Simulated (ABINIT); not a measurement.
# Mn2B (I4/mcm) in ABINIT: single point with PBE

Aim: the single point of Mn2B with PBE.

All numbers are computed with ABINIT 10.8.3 (patched build); they aren't measurements. Logs are shortened: lines on timing, memory, paths and dates and some standing lists are left out, and cuts for length are marked. The log counts tension as positive stress, the text compression.

## 1. The crystal as given

The structure is tetragonal, space group I4/mcm (No. 140). The conventional cell has a = 5.148 Å, b = 5.148 Å, c = 4.208 Å, α = 90.00°, β = 90.00°, γ = 90.00°. Mn (site symmetry m2m) is surrounded by 4 B at 2.20 Å and 3 Mn at 2.37 to 2.46 Å. B (site symmetry 422) is surrounded by 2 B at 2.10 Å and 8 Mn at 2.20 Å.

## 2. Single point, PBE, collinear spin, ferromagnetic start

The input, run.abi:

```
pp_dirpath "./"
pseudos "Mn.GGA_PBE-JTH.xml, B.GGA_PBE-JTH.xml"

acell 7.945341749 7.945341749 7.945341749
rprim
    -0.6122021177     0.6122021177     0.5004169603
     0.6122021177    -0.6122021177     0.5004169603
     0.6122021177     0.6122021177    -0.5004169603
ntypat 2
znucl 25 5
natom 6
typat 1 1 1 1 2 2
xred
     0.8370000000     0.6630000000     0.5000000000
     0.3370000000     0.8370000000     0.1740000000
     0.1630000000     0.3370000000     0.5000000000
     0.6630000000     0.1630000000     0.8260000000
     0.7500000000     0.7500000000     0.0000000000
     0.2500000000     0.2500000000     0.0000000000

ecut 26.0
pawecutdg 48.0
pawxcdev 0

kptopt 1
ngkpt 8 8 8
nshiftk 1
shiftk 0.0 0.0 0.0

ixc 11

nband 44
occopt 3
tsmear 0.00183747

nsppol 2
spinat
     0.0000000000     0.0000000000     5.0000000000
     0.0000000000     0.0000000000     5.0000000000
     0.0000000000     0.0000000000     5.0000000000
     0.0000000000     0.0000000000     5.0000000000
     0.0000000000     0.0000000000     0.0000000000
     0.0000000000     0.0000000000     0.0000000000

nstep 100
tolvrs 1.0e-9

iomode 3
prtwf 0
prtden 0
prteig 0
prtebands 0
```

Potentials or basis: JTH PAW PBE v2.0.

Launch:

```bash
mpirun --bind-to none -np 4 abinit run.abi > log 2>&1
```

run.abo:

```text
.Version 10.8.3 of ABINIT
 Symmetries : space group I4/m c m (#140); Bravais tI (body-center tetrag.)
================================================================================
 Values of the parameters that define the memory need of the present run
     intxc =       0    ionmov =       0      iscf =      17    lmnmax =      18
     lnmax =       6     mgfft =      40  mpssoang =       3    mqgrid =    3001
     natom =       6  nloc_mem =       2    nspden =       2   nspinor =       1
    nsppol =       2      nsym =      16    n1xccc =       1    ntypat =       2
    occopt =       3   xclevel =       2
       mpw =        2420          nfft =       64000          nkpt =          59
Pmy_natom=         2
 PAW method is used; the additional fine FFT grid is defined by:
   mgfftf=        50    nfftf =    125000
================================================================================
================================================================================

--------------------------------------------------------------------------------
------------- Echo of variables that govern the present computation ------------
--------------------------------------------------------------------------------
 -outvars: echo values of preprocessed input variables --------
            acell      7.9453417490E+00  7.9453417490E+00  7.9453417490E+00 Bohr
              amu      5.49380500E+01  1.08110000E+01
             ecut      2.60000000E+01 Hartree
                       outvar_i_n : Printing only first  50 k-points.
              ixc          11
                       outvar_i_n : Printing only first  50 k-points.
         kptrlatt        8    0    0      0    8    0      0    0    8
          kptrlen      6.35627340E+01
            natom           6
            nband          44
            ngfft          40      40      40
          ngfftdg          50      50      50
             nkpt          59
           nspden           2
           nsppol           2
            nstep         100
             nsym          16
           ntypat           2
                       prtocc : prtvol=0, do not print more k-points.
                       1.000000  1.000000  1.000000  1.000000  1.000000  1.000000
                       1.000000  1.000000  1.000000  1.000000  1.000000  1.000000
                       1.000000  1.000000  1.000000  1.000000  1.000000  1.000000
                       1.000000  1.000000  1.000000  1.000000  1.000000  1.000000
                       1.000000  1.000000  1.000000  1.000000  1.000000  1.000000
                       1.000000  1.000000  1.000000  0.000000  0.000000  0.000000
                       0.000000  0.000000  0.000000  0.000000  0.000000  0.000000
                       0.000000  0.000000
                       1.000000  1.000000  1.000000  1.000000  1.000000  1.000000
                       1.000000  1.000000  1.000000  1.000000  1.000000  1.000000
                       1.000000  1.000000  1.000000  1.000000  1.000000  1.000000
                       1.000000  1.000000  1.000000  1.000000  1.000000  1.000000
                       1.000000  1.000000  1.000000  1.000000  1.000000  1.000000
                       1.000000  1.000000  1.000000  0.000000  0.000000  0.000000
                       0.000000  0.000000  0.000000  0.000000  0.000000  0.000000
                       0.000000  0.000000
                       1.000000  1.000000  1.000000  1.000000  1.000000  1.000000
[... 368 lines left out ...]
                       1.000000  1.000000  1.000000  1.000000  1.000000  1.000000
                       1.000000  1.000000  1.000000  1.000000  1.000000  1.000000
                       1.000000  1.000000  1.000000  1.000000  1.000000  1.000000
                       1.000000  1.000000  1.000000  1.000000  1.000000  1.000000
                       1.000000  1.000000  1.000000  0.000000  0.000000  0.000000
                       0.000000  0.000000  0.000000  0.000000  0.000000  0.000000
                       0.000000  0.000000
                       1.000000  1.000000  1.000000  1.000000  1.000000  1.000000
                       1.000000  1.000000  1.000000  1.000000  1.000000  1.000000
                       1.000000  1.000000  1.000000  1.000000  1.000000  1.000000
                       1.000000  1.000000  1.000000  1.000000  1.000000  1.000000
                       1.000000  1.000000  1.000000  1.000000  1.000000  1.000000
                       1.000000  1.000000  1.000000  0.000000  0.000000  0.000000
                       0.000000  0.000000  0.000000  0.000000  0.000000  0.000000
                       0.000000  0.000000
[... 224 lines left out ...]
    2      0.00331560457583     0.00331560457583    -0.00000000000000
    3      0.00331560457583    -0.00331560457583     0.00000000000000
    4     -0.00331560457583    -0.00331560457583    -0.00000000000000
    5     -0.00000000000000     0.00000000000000     0.00000000000000
    6      0.00000000000000     0.00000000000000     0.00000000000000
 frms,max,avg= 2.2104031E-03 3.3156046E-03   0.000E+00  0.000E+00  0.000E+00 h/b

 cartesian forces (eV/Angstrom) at end:
    1     -0.17049524233881     0.17049524233881    -0.00000000000000
    2      0.17049524233881     0.17049524233881    -0.00000000000000
    3      0.17049524233881    -0.17049524233881     0.00000000000000
    4     -0.17049524233881    -0.17049524233881    -0.00000000000000
    5     -0.00000000000000     0.00000000000000     0.00000000000000
    6      0.00000000000000     0.00000000000000     0.00000000000000
 frms,max,avg= 1.1366349E-01 1.7049524E-01   0.000E+00  0.000E+00  0.000E+00 e/A
 length scales=  7.945341749000  7.945341749000  7.945341749000 bohr
              =  4.204493783555  4.204493783555  4.204493783555 angstroms
 Fermi (or HOMO) energy (hartree) =   0.37819   Average Vxc (hartree)=  -0.48314
 Magnetization (Bohr magneton)=  5.12702664E-06
 Total spin up =  3.29999974E+01   Total spin down =  3.30000026E+01
 Eigenvalues (hartree) for nkpt=  59  k points, SPIN UP:
 kpt#   1, nband= 44, wtk=  0.00195, kpt=  0.0000  0.0000  0.0000 (reduced coord)
  -2.54491   -2.54233   -2.53999   -2.53999   -1.40090   -1.39877   -1.39776   -1.39776
  -1.39738   -1.39738   -1.39495   -1.39245   -1.39043   -1.38514   -1.38514   -1.38400
  -0.05937    0.15263    0.20390    0.21566    0.22420    0.22420    0.25909    0.26334
   0.26334    0.27015    0.27015    0.28676    0.33484    0.34419    0.34567    0.35813
   0.35813    0.37888    0.39274    0.39274    0.41434    0.44813    0.47923    0.47923
   0.53020    0.53020    0.55919    0.56516
      occupation numbers for kpt#   1
   1.00000    1.00000    1.00000    1.00000    1.00000    1.00000    1.00000    1.00000
   1.00000    1.00000    1.00000    1.00000    1.00000    1.00000    1.00000    1.00000
   1.00000    1.00000    1.00000    1.00000    1.00000    1.00000    1.00000    1.00000
   1.00000    1.00000    1.00000    1.00000    1.00000    1.00000    1.00000    0.99998
   0.99998    0.40610    0.00036    0.00036    0.00000    0.00000    0.00000    0.00000
   0.00000    0.00000    0.00000    0.00000
 prteigrs : prtvol=0 or 1, do not print more k-points.

 Eigenvalues (hartree) for nkpt=  59  k points, SPIN DOWN:
 kpt#   1, nband= 44, wtk=  0.00195, kpt=  0.0000  0.0000  0.0000 (reduced coord)
  -2.54491   -2.54233   -2.53999   -2.53999   -1.40090   -1.39877   -1.39776   -1.39776
  -1.39738   -1.39738   -1.39495   -1.39245   -1.39043   -1.38514   -1.38514   -1.38400
  -0.05937    0.15263    0.20390    0.21566    0.22420    0.22420    0.25909    0.26334
   0.26334    0.27015    0.27015    0.28676    0.33484    0.34419    0.34567    0.35813
   0.35813    0.37888    0.39274    0.39274    0.41434    0.44813    0.47923    0.47923
   0.53020    0.53020    0.55919    0.56516
      occupation numbers for kpt#   1
   1.00000    1.00000    1.00000    1.00000    1.00000    1.00000    1.00000    1.00000
   1.00000    1.00000    1.00000    1.00000    1.00000    1.00000    1.00000    1.00000
   1.00000    1.00000    1.00000    1.00000    1.00000    1.00000    1.00000    1.00000
   1.00000    1.00000    1.00000    1.00000    1.00000    1.00000    1.00000    0.99998
   0.99998    0.40610    0.00036    0.00036    0.00000    0.00000    0.00000    0.00000
   0.00000    0.00000    0.00000    0.00000
 prteigrs : prtvol=0 or 1, do not print more k-points.

--- !EnergyTerms
iteration_state     : {dtset: 1, }
comment             : Components of total free energy in Hartree
kinetic             :  5.46977938680402E+01
hartree             :  8.43271516488806E+01
xc                  : -1.75172151733382E+01
Ewald energy        : -3.04268947734727E+02
psp_core            :  2.24079615643668E+01
local_psp           : -2.31561080532946E+02
PAW spherical_terms : -3.31685717390380E+01
internal            : -4.25082908098761E+02
'-kT*entropy'       : -1.89632943231490E-03
total_energy        : -4.25084804428194E+02
total_energy_eV     : -1.15671468005929E+04
...

--- !EnergyTermsDC
iteration_state     : {dtset: 1, }
comment             : '"Double-counting" decomposition of free energy'
band_energy         : -4.51475149911756E+01
Ewald energy        : -3.04268947734727E+02
psp_core            :  2.24079615643668E+01
xc_dc               : -7.91313803471884E+01
PAW spherical_terms : -1.89430269484637E+01
internal            : -4.25082908457188E+02
'-kT*entropy'       : -1.89632943231490E-03
total_energy_dc     : -4.25084804786620E+02
total_energy_dc_eV  : -1.15671468103462E+04
...

--- !EnergyTermsWithPAWCore
iteration_state     : {dtset: 1, }
comment             : 'Components of total free energy, including PAW core contributions'
Total energy        : -4.68433923830403E+03
Total energy DC     : -4.68433923866246E+03
Total energy (eV)   : -1.27467364320695E+05
Total energy DC (eV): -1.27467364330449E+05
...

 Cartesian components of stress tensor (hartree/bohr^3)
  sigma(1 1)=  5.42295471E-04  sigma(3 2)=  0.00000000E+00
  sigma(2 2)=  5.42295471E-04  sigma(3 1)=  0.00000000E+00
  sigma(3 3)=  4.93915112E-04  sigma(2 1)=  0.00000000E+00

-Cartesian components of stress tensor (GPa)         [Pressure= -1.5480E+01 GPa]
- sigma(1 1)=  1.59548836E+01  sigma(3 2)=  0.00000000E+00
- sigma(2 2)=  1.59548836E+01  sigma(3 1)=  0.00000000E+00
- sigma(3 3)=  1.45314843E+01  sigma(2 1)=  0.00000000E+00

== END DATASET(S) ==============================================================
================================================================================

 -outvars: echo values of variables after computation  --------
            acell      7.9453417490E+00  7.9453417490E+00  7.9453417490E+00 Bohr
           etotal     -4.2508480479E+02
            fcart     -3.3156045758E-03  3.3156045758E-03 -1.1936351714E-19
                       3.3156045758E-03  3.3156045758E-03 -1.6544621069E-20
                       3.3156045758E-03 -3.3156045758E-03  1.7529766307E-19
                      -3.3156045758E-03 -3.3156045758E-03 -9.5323670789E-20
                      -5.4059468225E-31  2.4326760701E-31  2.7967072965E-20
                       7.5683255515E-31  8.1089202337E-32  2.7967072965E-20
            rprim     -6.1220211770E-01  6.1220211770E-01  5.0041696030E-01
                       6.1220211770E-01 -6.1220211770E-01  5.0041696030E-01
                       6.1220211770E-01  6.1220211770E-01 -5.0041696030E-01
           strten      5.4229547106E-04  5.4229547106E-04  4.9391511166E-04
                       0.0000000000E+00  0.0000000000E+00  0.0000000000E+00
           xangst      8.3912399940E-01  1.7348759988E+00  2.1039999988E+00
                       1.7348759988E+00 -8.3912399940E-01  2.1039999988E+00
                       1.7348759988E+00  8.3912399940E-01 -7.0548252847E-19
                       8.3912399940E-01  3.4131239975E+00 -4.4732499770E-17
                       3.5620066268E-16 -3.4880500523E-16  3.1559999981E+00
                       1.2326095752E-18  1.2326095752E-18  1.0519999994E+00
             xred      8.3700000000E-01  6.6300000000E-01  5.0000000000E-01
                       3.3700000000E-01  8.3700000000E-01  1.7400000000E-01
                       1.6300000000E-01  3.3700000000E-01  5.0000000000E-01
                       6.6300000000E-01  1.6300000000E-01  8.2600000000E-01
                       7.5000000000E-01  7.5000000000E-01  1.4366078975E-18
                       2.5000000000E-01  2.5000000000E-01  4.7886929918E-19
 Calculation completed.
```

Wall time 5 min (4 MPI ranks of Arm Neoverse V2, shared host); peak memory 0.88 GiB.

What came out:

```yaml
Free_energy: -11567.1468 eV
Pressure: -15.5 GPa
Largest_force: 0.241 eV/Å
Band_gap_on_the_k_mesh: none (metal or under the smearing width)
Net_moment: 0.00 μB per cell
Valence_electrons_inside_the_program's_atomic_spheres: Mn 13.36; B 1.76
```

Forces in eV/Å, atoms in the order of the input:
```
Mn  -0.170  0.170  0.000
Mn   0.170  0.170  0.000
Mn   0.170 -0.170  0.000
Mn  -0.170 -0.170  0.000
B    0.000  0.000  0.000
B    0.000  0.000  0.000
```

Stress tensor (GPa, compression positive):
```
-15.95   0.00   0.00
  0.00 -15.95   0.00
  0.00   0.00 -14.53
```

Levels at points of the mesh, in eV from the Fermi level:
Spin up:
| k point | band 29 | band 30 | band 31 | band 32 | band 33 | band 34 | band 35 | band 36 | band 37 | band 38 |
| --- | --- | --- | --- | --- | --- | --- | --- | --- | --- | --- |
| (0.00, 0.00, 0.00) | -1.18 | -0.93 | -0.88 | -0.55 | -0.55 | 0.02 | 0.40 | 0.40 | 0.98 | 1.90 |
| (0.50, 0.00, 0.00) | -1.72 | -1.72 | -0.53 | -0.53 | 0.29 | 0.29 | 0.45 | 0.45 | 0.70 | 0.70 |
| (0.50, 0.50, 0.00) | -1.19 | -1.11 | -0.94 | -0.48 | -0.41 | -0.13 | 0.53 | 0.76 | 1.08 | 1.13 |
| (0.50, 0.50, 0.50) | -1.69 | -1.69 | -1.07 | -0.82 | -0.38 | -0.38 | 0.40 | 0.85 | 0.85 | 0.98 |
Spin down:
```csv
k point,band 29,band 30,band 31,band 32,band 33,band 34,band 35,band 36,band 37,band 38
"(0.00, 0.00, 0.00)",-1.18,-0.93,-0.88,-0.55,-0.55,0.02,0.40,0.40,0.98,1.90
"(0.50, 0.00, 0.00)",-1.72,-1.72,-0.53,-0.53,0.29,0.29,0.45,0.45,0.70,0.70
"(0.50, 0.50, 0.00)",-1.19,-1.11,-0.94,-0.48,-0.41,-0.13,0.53,0.76,1.08,1.13
"(0.50, 0.50, 0.50)",-1.69,-1.69,-1.07,-0.82,-0.38,-0.38,0.40,0.85,0.85,0.98
```

Caveat: the starting moments collapsed, and a magnetic state may lie lower.
